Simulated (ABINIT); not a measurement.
# HgF2 (Fm-3m) in ABINIT: reference runs, part 2 of 2

ABINIT 10.8.3 (patched build).

## Step 3: Single point, PBE (atoms moved at random, drawn with an rms of 0.05 Å)

Contents of run.abi:

```
pp_dirpath "./"
pseudos "Hg.GGA_PBE-JTH.xml, F.GGA_PBE-JTH.xml"

acell 3*1.0
rprim
     0.0000000000     5.2345413652     5.2345413652
     5.2345413652     0.0000000000     5.2345413652
     5.2345413652     5.2345413652     0.0000000000
ntypat 2
znucl 80 9
natom 3
typat 1 2 2
xcart
     0.0122802340    -0.0911961797    -0.0893222139
     7.8296751724     7.8659086677     7.8722476973
     2.6219817698     2.6135122819     2.6883243471
chkprim 0
chksymtnons 0
tolsym 1.0e-6

ecut 23.0
pawecutdg 45.0

kptopt 1
ngkpt 8 8 8
nshiftk 1
shiftk 0.0 0.0 0.0

ixc 11

nband 17
occopt 3
tsmear 0.05 eV

nstep 100
tolvrs 1.0e-9

iomode 3
prtwf 0
prteig 0
prtebands 0
enunit 2
prtden 1
prtvha 1
prtvclmb 1
prtpot 1
```

Potentials or basis: JTH PAW PBE v2.0.

Started as:

```sh
$ abinit run.abi > log 2>&1
```

run.abo:

```text
.Version 10.8.3 of ABINIT
 Symmetries : space group P1 (#  1); Bravais aP (primitive triclinic)
================================================================================
 Values of the parameters that define the memory need of the present run
     intxc =       0    ionmov =       0      iscf =      17    lmnmax =      18
     lnmax =       6     mgfft =      32  mpssoang =       3    mqgrid =    3001
     natom =       3  nloc_mem =       2    nspden =       1   nspinor =       1
    nsppol =       1      nsym =       1    n1xccc =       1    ntypat =       2
    occopt =       3   xclevel =       2
       mpw =        1540          nfft =       32768          nkpt =         260
 PAW method is used; the additional fine FFT grid is defined by:
   mgfftf=        48    nfftf =    110592
================================================================================
================================================================================

--------------------------------------------------------------------------------
------------- Echo of variables that govern the present computation ------------
--------------------------------------------------------------------------------
 -outvars: echo values of preprocessed input variables --------
            acell      1.0000000000E+00  1.0000000000E+00  1.0000000000E+00 Bohr
              amu      2.00590000E+02  1.89984032E+01
          chkprim           0
      chksymtnons           0
             ecut      2.30000000E+01 Hartree
           enunit           2
                       outvar_i_n : Printing only first  50 k-points.
              ixc          11
                       outvar_i_n : Printing only first  50 k-points.
         kptrlatt        8    0    0      0    8    0      0    0    8
          kptrlen      5.92220751E+01
            natom           3
            nband          17
            ngfft          32      32      32
          ngfftdg          48      48      48
             nkpt         260
            nstep         100
             nsym           1
           ntypat           2
                       prtocc : prtvol=0, do not print more k-points.
           occopt           3
        pawecutdg      4.50000000E+01 Hartree
         pawxcdev           0
        prtebands           0
           prteig           0
           prtpot           1
         prtvclmb           1
           prtvha           1
            prtwf           0
            rprim      0.0000000000E+00  5.2345413652E+00  5.2345413652E+00
                       5.2345413652E+00  0.0000000000E+00  5.2345413652E+00
                       5.2345413652E+00  5.2345413652E+00  0.0000000000E+00
          spgroup           1
           tolsym      1.00000000E-06
           tolvrs      1.00000000E-09
           tsmear      1.83746611E-03 Hartree
            typat      1  2  2
           useylm           1
                       outvars : Printing only first  50 k-points.
           xangst      6.4984199729E-03 -4.8258939986E-02 -4.7267279991E-02
                       4.1432856672E+00  4.1624596072E+00  4.1658140772E+00
                       1.3874929990E+00  1.3830111391E+00  1.4225999790E+00
            xcart      1.2280234000E-02 -9.1196179700E-02 -8.9322213900E-02
                       7.8296751724E+00  7.8659086677E+00  7.8722476973E+00
                       2.6219817698E+00  2.6135122819E+00  2.6883243471E+00
             xred     -1.8416000004E-02  1.3519999951E-03  9.9399999675E-04
                       7.5541300000E-01  7.4849100000E-01  7.4728000000E-01
                       2.5597800000E-01  2.5759600000E-01  2.4330400000E-01
            znucl       80.00000    9.00000

================================================================================

 chkinp: Checking input parameters for consistency.

================================================================================
== DATASET  1 ==================================================================
[... 135 lines left out ...]
 rms dE/dt=  2.7986E-02; max dE/dt=  3.4261E-02; dE/dt below (all hartree)
    1      -0.059651782866     -0.028109940936     -0.018513120518
    2       0.023937278601      0.008494622961      0.011520838763
    3       0.034260670378      0.018845944257      0.007142487532

 cartesian coordinates (angstrom) at end:
    1      0.00649841997295    -0.04825893998592    -0.04726727999122
    2      4.14328566719624     4.16245960716736     4.16581407716864
    3      1.38749299903998     1.38301113905833     1.42259997903590

 cartesian forces (hartree/bohr) at end:
    1     -0.00121791944515     0.00476420704042     0.00653901275331
    2      0.00040118499086    -0.00259254606157    -0.00207298014081
    3      0.00081673445429    -0.00217166097884    -0.00446603261249
 frms,max,avg= 3.3903095E-03 6.5390128E-03  -2.658E-05  1.701E-05  7.557E-05 h/b

 cartesian forces (eV/Angstrom) at end:
    1     -0.06262793593157     0.24498537606970     0.33624955525708
    2      0.02062976168440    -0.13331407860412    -0.10659692475017
    3      0.04199817424717    -0.11167129746558    -0.22965263050691
 frms,max,avg= 1.7433673E-01 3.3624956E-01  -1.367E-03  8.747E-04  3.886E-03 e/A
 length scales=  1.000000000000  1.000000000000  1.000000000000 bohr
              =  0.529177210544  0.529177210544  0.529177210544 angstroms
 Fermi (or HOMO) energy (hartree) =   0.02895   Average Vxc (hartree)=  -0.36080
 Eigenvalues (hartree) for nkpt= 260  k points:
 kpt#   1, nband= 17, wtk=  0.00195, kpt=  0.0000  0.0000  0.0000 (reduced coord)
  -0.76780   -0.73416   -0.18241   -0.18085   -0.18035   -0.11342   -0.11257   -0.04626
  -0.04482   -0.04439    0.00724    0.00801    0.00944    0.04211    0.44339    0.44415
   0.44568
      occupation numbers for kpt#   1
   2.00000    2.00000    2.00000    2.00000    2.00000    2.00000    2.00000    2.00000
   2.00000    2.00000    1.99999    1.99998    1.99995    0.00155    0.00000    0.00000
   0.00000
 prteigrs : prtvol=0 or 1, do not print more k-points.

 Fermi (or HOMO) energy (eV) =   0.78782   Average Vxc (eV)=  -9.81779
 Eigenvalues (   eV  ) for nkpt= 260  k points:
 kpt#   1, nband= 17, wtk=  0.00195, kpt=  0.0000  0.0000  0.0000 (reduced coord)
 -20.89286  -19.97739   -4.96356   -4.92111   -4.90746   -3.08635   -3.06320   -1.25881
  -1.21974   -1.20798    0.19713    0.21809    0.25687    1.14597   12.06535   12.08592
  12.12761
 prteigrs : prtvol=0 or 1, do not print more k-points.

--- !EnergyTerms
iteration_state     : {dtset: 1, }
comment             : Components of total free energy in Hartree
kinetic             :  3.02423768347600E+01
hartree             :  2.25121285775130E+01
xc                  : -9.89559181743200E+00
Ewald energy        : -7.09243356598746E+01
psp_core            :  4.91281041566328E+00
local_psp           : -6.87079705377380E+01
PAW spherical_terms :  8.75799628479806E-01
internal            : -9.09847825586285E+01
'-kT*entropy'       : -1.22244041330105E-07
total_energy        : -9.09847826808725E+01
total_energy_eV     : -2.47582206403587E+03
...

--- !EnergyTermsDC
iteration_state     : {dtset: 1, }
comment             : '"Double-counting" decomposition of free energy'
band_energy         : -4.96468640200457E+00
Ewald energy        : -7.09243356598746E+01
psp_core            :  4.91281041566328E+00
xc_dc               : -1.98346395267958E+01
PAW spherical_terms : -1.73952371627326E-01
internal            : -9.09848035446390E+01
'-kT*entropy'       : -1.22244041330105E-07
total_energy_dc     : -9.09848036668830E+01
total_energy_dc_eV  : -2.47582263509430E+03
...

--- !EnergyTermsWithPAWCore
iteration_state     : {dtset: 1, }
comment             : 'Components of total free energy, including PAW core contributions'
Total energy        : -1.98224879958235E+04
Total energy DC     : -1.98224880168095E+04
Total energy (eV)   : -5.39397377210674E+05
Total energy DC (eV): -5.39397377781733E+05
...

 Cartesian components of stress tensor (hartree/bohr^3)
  sigma(1 1)= -2.05010844E-04  sigma(3 2)= -7.82051637E-06
  sigma(2 2)= -2.00911647E-04  sigma(3 1)=  1.09509287E-06
  sigma(3 3)= -1.98024996E-04  sigma(2 1)=  5.58760607E-06

-Cartesian components of stress tensor (GPa)         [Pressure=  5.9229E+00 GPa]
- sigma(1 1)= -6.03162726E+00  sigma(3 2)= -2.30087535E-01
- sigma(2 2)= -5.91102472E+00  sigma(3 1)=  3.22187445E-02
- sigma(3 3)= -5.82609652E+00  sigma(2 1)=  1.64393046E-01

== END DATASET(S) ==============================================================
================================================================================

 -outvars: echo values of variables after computation  --------
            acell      1.0000000000E+00  1.0000000000E+00  1.0000000000E+00 Bohr
           etotal     -9.0984803667E+01
            fcart     -1.2179194451E-03  4.7642070404E-03  6.5390127533E-03
                       4.0118499086E-04 -2.5925460616E-03 -2.0729801408E-03
                       8.1673445429E-04 -2.1716609788E-03 -4.4660326125E-03
            rprim      0.0000000000E+00  5.2345413652E+00  5.2345413652E+00
                       5.2345413652E+00  0.0000000000E+00  5.2345413652E+00
                       5.2345413652E+00  5.2345413652E+00  0.0000000000E+00
           strten     -2.0501084362E-04 -2.0091164669E-04 -1.9802499582E-04
                      -7.8205163685E-06  1.0950928655E-06  5.5876060710E-06
           xangst      6.4984199729E-03 -4.8258939986E-02 -4.7267279991E-02
                       4.1432856672E+00  4.1624596072E+00  4.1658140772E+00
                       1.3874929990E+00  1.3830111391E+00  1.4225999790E+00
             xred     -1.8416000004E-02  1.3519999951E-03  9.9399999675E-04
                       7.5541300000E-01  7.4849100000E-01  7.4728000000E-01
                       2.5597800000E-01  2.5759600000E-01  2.4330400000E-01
 Calculation completed.
```

It took 4 min on 1 thread of Intel Xeon Platinum 8488C (Sapphire Rapids), shared host; peak memory 0.33 GiB.

Results:

- Free energy: -2475.8226 eV
- Pressure: 5.9 GPa
- Largest force: 0.421 eV/Å
- Band gap on the k mesh: 0.89 eV, direct
- Valence electrons inside the program's atomic spheres: Hg 9.77; F 5.62, 5.63

Forces in eV/Å, atoms in the order of the input:
```
Hg  -0.063  0.245  0.336
F    0.021 -0.133 -0.107
F    0.042 -0.112 -0.230
```

Levels at points of the mesh, in eV from the valence-band top:
```
           k point  band 11  band 12  band 13  band 14  band 15  band 16
(0.00, 0.00, 0.00)    -0.06    -0.04     0.00     0.89    11.81    11.83
(0.50, 0.00, 0.00)    -2.19    -0.16    -0.10     4.60     8.27    13.27
(0.00, 0.50, 0.00)    -2.21    -0.16    -0.13     4.64     8.28    13.33
(0.50, 0.50, 0.00)    -1.06    -0.28    -0.20     5.22     8.66    11.67
(0.00, 0.00, 0.50)    -2.17    -0.14    -0.10     4.58     8.25    13.28
(0.50, 0.00, 0.50)    -1.07    -0.26    -0.22     5.23     8.66    11.66
(0.00, 0.50, 0.50)    -1.08    -0.25    -0.23     5.23     8.67    11.64
(0.50, 0.50, 0.50)    -2.18    -0.14    -0.10     4.57     8.25    13.28
```

Caveat: spin-orbit coupling is left out, which moves the levels of the heavy elements.
